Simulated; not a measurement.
Bi interstitial in Bi$_{2}$Te$_{3}$

Method: DFT PBE, scalar-relativistic, plane waves, PAW. (420 eV cutoff, 2×2×2 k-mesh, Gaussian smearing of 0.01 eV, collinear spin)

Host crystal, relaxed:

```cif
data_structure
_symmetry_space_group_name_H-M 'P 1'
_symmetry_Int_Tables_number 1
_cell_length_a 11.0218
_cell_length_b 11.0218
_cell_length_c 11.0218
_cell_angle_alpha 23.275
_cell_angle_beta 23.275
_cell_angle_gamma 23.275
_cell_volume 183.54
loop_
_atom_site_label
_atom_site_type_symbol
_atom_site_fract_x
_atom_site_fract_y
_atom_site_fract_z
_atom_site_occupancy
Bi1 Bi 0.60277 0.60277 0.60277 1
Bi2 Bi 0.39723 0.39723 0.39723 1
Te1 Te 0.78402 0.78402 0.78402 1
Te2 Te 0.00000 0.00000 0.00000 1
Te3 Te 0.21598 0.21598 0.21598 1
```

Supercell of 35 atoms, rows in host cell vectors: 1 2 -3; -2 3 -1; 0 2 -1. Atoms relax at the host's cell from a start displaced at random by 0.06 Å near the defect, so other minima may exist. The cell is small, so energies carry finite-size errors of tenths of an eV. The host's Kohn–Sham gap is 0.54 eV.

Spin-orbit coupling is left out, which matters for the bands and energies of heavy elements. The starting moments were lost, and the run ended without a moment.

Defect: Bi interstitial, charge 0.

Command:

```bash
dft run input.yaml --threads 4 --pin off --max-ram 10240MiB --backend cpu --events-out ev --progress --plain --runs-dir out
```

The input:

```yaml
crystal:
  lattice:
    - [-2.2233075087, 11.5526446979, 0.0]
    - [-11.1165375436, 3.850881566, 0.0]
    - [-4.4466150174, 5.1345087546, 10.7186586093]
  atoms:
    - { symbol: Bi, position: [0.5403693187, 0.9756994684, 0.8021693015], spin: 0.111 }
    - { symbol: Bi, position: [0.8258004797, 0.1115147654, 0.8083128465] }
    - { symbol: Bi, position: [0.1115147654, 0.2543719083, 0.8083128465] }
    - { symbol: Bi, position: [0.3972290512, 0.3972290512, 0.8083128465] }
    - { symbol: Bi, position: [0.6790154792, 0.5417323125, 0.8157352748], spin: 0.111 }
    - { symbol: Bi, position: [0.9616902112, 0.686303142, 0.8208770391], spin: 0.111 }
    - { symbol: Bi, position: [0.2543719083, 0.8258004797, 0.8083128465] }
    - { symbol: Bi, position: [0.7456280917, 0.1741995203, 0.1916871535] }
    - { symbol: Bi, position: [0.0313423774, 0.3170566631, 0.1916871535] }
    - { symbol: Bi, position: [0.3170566631, 0.459913806, 0.1916871535] }
    - { symbol: Bi, position: [0.5941057041, 0.6131239224, 0.1803521401], spin: 0.111 }
    - { symbol: Bi, position: [0.8884852346, 0.7456280917, 0.1916871535] }
    - { symbol: Bi, position: [0.1741995203, 0.8884852346, 0.1916871535] }
    - { symbol: Bi, position: [0.459913806, 0.0313423774, 0.1916871535] }
    - { symbol: Te, position: [0.3588409963, 0.7874124248, 0.3520484398] }
    - { symbol: Te, position: [0.644555282, 0.9302695677, 0.3520484398] }
    - { symbol: Te, position: [0.9302695677, 0.0731267105, 0.3520484398] }
    - { symbol: Te, position: [0.2159838534, 0.2159838534, 0.3520484398] }
    - { symbol: Te, position: [0.5016981391, 0.3588409963, 0.3520484398] }
    - { symbol: Te, position: [0.7874124248, 0.5016981391, 0.3520484398] }
    - { symbol: Te, position: [0.0731267105, 0.644555282, 0.3520484398] }
    - { symbol: Te, position: [0.1428571429, 0.5714285714, 0.0] }
    - { symbol: Te, position: [0.4364232227, 0.7087724474, 0.0006719947], spin: 0.111 }
    - { symbol: Te, position: [0.7087564644, 0.8557159189, -0.0020631074], spin: 0.111 }
    - { symbol: Te, position: [1.0, 1.0, 0.0] }
    - { symbol: Te, position: [0.2857142857, 0.1428571429, 0.0] }
    - { symbol: Te, position: [0.5714285714, 0.2857142857, 0.0] }
    - { symbol: Te, position: [0.8584290867, 0.4289598613, -0.0016760222], spin: 0.111 }
    - { symbol: Te, position: [0.9268732895, 0.355444718, 0.6479515602] }
    - { symbol: Te, position: [0.2125875752, 0.4983018609, 0.6479515602] }
    - { symbol: Te, position: [0.4983018609, 0.6411590037, 0.6479515602] }
    - { symbol: Te, position: [0.7771316078, 0.7791544382, 0.6573306507], spin: 0.111 }
    - { symbol: Te, position: [0.0697304323, 0.9268732895, 0.6479515602] }
    - { symbol: Te, position: [0.355444718, 0.0697304323, 0.6479515602] }
    - { symbol: Te, position: [0.6411590037, 0.2125875752, 0.6479515602] }
    - { symbol: Bi, position: [0.6751031259, 0.7090852157, 0.920818253], spin: 0.111 }
  host:
    lattice:
      - [2.2233075087, 1.2836271887, 10.7186586093]
      - [-2.2233075087, 1.2836271887, 10.7186586093]
      - [0.0, -2.5672543773, 10.7186586093]
    atoms:
      - { symbol: Bi, position: [0.6027709488, 0.6027709488, 0.6027709488] }
      - { symbol: Bi, position: [0.3972290512, 0.3972290512, 0.3972290512] }
      - { symbol: Te, position: [0.7840161466, 0.7840161466, 0.7840161466] }
      - { symbol: Te, position: [0.0, 0.0, 0.0] }
      - { symbol: Te, position: [0.2159838534, 0.2159838534, 0.2159838534] }
basis:
  ecutwfc: 420
  xc_grid: 2
kpoints:
  mp_grid: { grid: [2, 2, 2], shift: [0.0, 0.0, 0.0] }
hamiltonian:
  xc: pbe
scf:
  occupations: { method: gaussian, width: 0.01 }
output:
  forces: true
  stress: false
  eigenvalues: true
  populations: true
  charged_corrections: { defect_position: [0.69047619, 0.69940476, 0.91666667] }
  write_density: true
  write_potential: true
  elf: true
  volumetric_format: npy
magnetization:
  spin_polarized: true
relax:
  adjacent_minimum: "off"
  f_tol: 0.025
  max_steps: 45
```

From the output:

```
Warning: RAYON_NUM_THREADS=4 ignored (pool sized by the plan → 4); use --threads N
Crystal: 36 atoms, lattice volume = 1284.778 Å³
Basis set: ecut = 420 eV, 25133 PW (Γ), exchange–correlation on 160×160×180 points (8 copies of the dense FFT grid, shifted against one another)
Bands: 338, of which v1, the nominal top of the filled ones, is band 281 counted from 1 (280 counted from 0)
Symmetry: 1 space group operations
Space group: P1 (ITA 1), of the structure as read, at distance tolerance 1.1e-4 Å
k-points: 8
relax step   1: F+E_penalty+E_count = -332526.21516369 eV  Δ(F+E_penalty+E_count) = +0.000e0 eV  max|allowed force component| = 7.016e0 eV/Å  Δτ_max = 0.0000 Å
relax step   2: F+E_penalty+E_count = -332529.89661497 eV  Δ(F+E_penalty+E_count) = -3.681e0 eV  max|allowed force component| = 2.680e0 eV/Å  Δτ_max = 0.1949 Å
relax step   3: F+E_penalty+E_count = -332532.01691515 eV  Δ(F+E_penalty+E_count) = -2.120e0 eV  max|allowed force component| = 8.803e-1 eV/Å  Δτ_max = 0.1976 Å
relax step   4: F+E_penalty+E_count = -332532.55635647 eV  Δ(F+E_penalty+E_count) = -5.394e-1 eV  max|allowed force component| = 4.103e-1 eV/Å  Δτ_max = 0.2000 Å
relax step   5: F+E_penalty+E_count = -332532.74259960 eV  Δ(F+E_penalty+E_count) = -1.862e-1 eV  max|allowed force component| = 3.759e-1 eV/Å  Δτ_max = 0.1947 Å
relax step   6: F+E_penalty+E_count = -332532.83326734 eV  Δ(F+E_penalty+E_count) = -9.067e-2 eV  max|allowed force component| = 1.465e-1 eV/Å  Δτ_max = 0.2000 Å
relax step   7: F+E_penalty+E_count = -332532.88229263 eV  Δ(F+E_penalty+E_count) = -4.903e-2 eV  max|allowed force component| = 2.202e-1 eV/Å  Δτ_max = 0.1948 Å
relax step   8: F+E_penalty+E_count = -332532.99993115 eV  Δ(F+E_penalty+E_count) = -1.176e-1 eV  max|allowed force component| = 3.021e-1 eV/Å  Δτ_max = 0.2000 Å
relax step   9: F+E_penalty+E_count = -332533.09540580 eV  Δ(F+E_penalty+E_count) = -9.547e-2 eV  max|allowed force component| = 2.026e-1 eV/Å  Δτ_max = 0.1947 Å
relax step  10: F+E_penalty+E_count = -332533.16118894 eV  Δ(F+E_penalty+E_count) = -6.578e-2 eV  max|allowed force component| = 8.865e-2 eV/Å  Δτ_max = 0.2000 Å
relax step  11: F+E_penalty+E_count = -332533.17187955 eV  Δ(F+E_penalty+E_count) = -1.069e-2 eV  max|allowed force component| = 1.264e-1 eV/Å  Δτ_max = 0.0770 Å
relax step  12: F+E_penalty+E_count = -332533.18329378 eV  Δ(F+E_penalty+E_count) = -1.141e-2 eV  max|allowed force component| = 6.758e-2 eV/Å  Δτ_max = 0.0542 Å
relax step  13: F+E_penalty+E_count = -332533.18323651 eV  Δ(F+E_penalty+E_count) = +5.727e-5 eV  max|allowed force component| = 5.507e-2 eV/Å  Δτ_max = 0.0363 Å
relax step  14: F+E_penalty+E_count = -332533.18329389 eV  Δ(F+E_penalty+E_count) = -1.054e-7 eV  max|allowed force component| = 6.760e-2 eV/Å  Δτ_max = 0.0000 Å
relax step  15: F+E_penalty+E_count = -332533.18323961 eV  Δ(F+E_penalty+E_count) = +5.428e-5 eV  max|allowed force component| = 5.500e-2 eV/Å  Δτ_max = 0.0363 Å
relax step  16: F+E_penalty+E_count = -332533.18710347 eV  Δ(F+E_penalty+E_count) = -3.810e-3 eV  max|allowed force component| = 1.971e-2 eV/Å  Δτ_max = 0.0177 Å
SCF converged after 8 iterations
Free energy (F): -332533.187103 eV
E sigma→0 (E₀):  -332533.187103 eV
Fermi energy:    9.058210 eV
```

The relaxation gained 6.97 eV in 16 steps. Time: 34 min on 4 threads of Intel(R) Xeon(R) 6975P-C (Granite Rapids) (shared host), peak memory 8.8 GiB.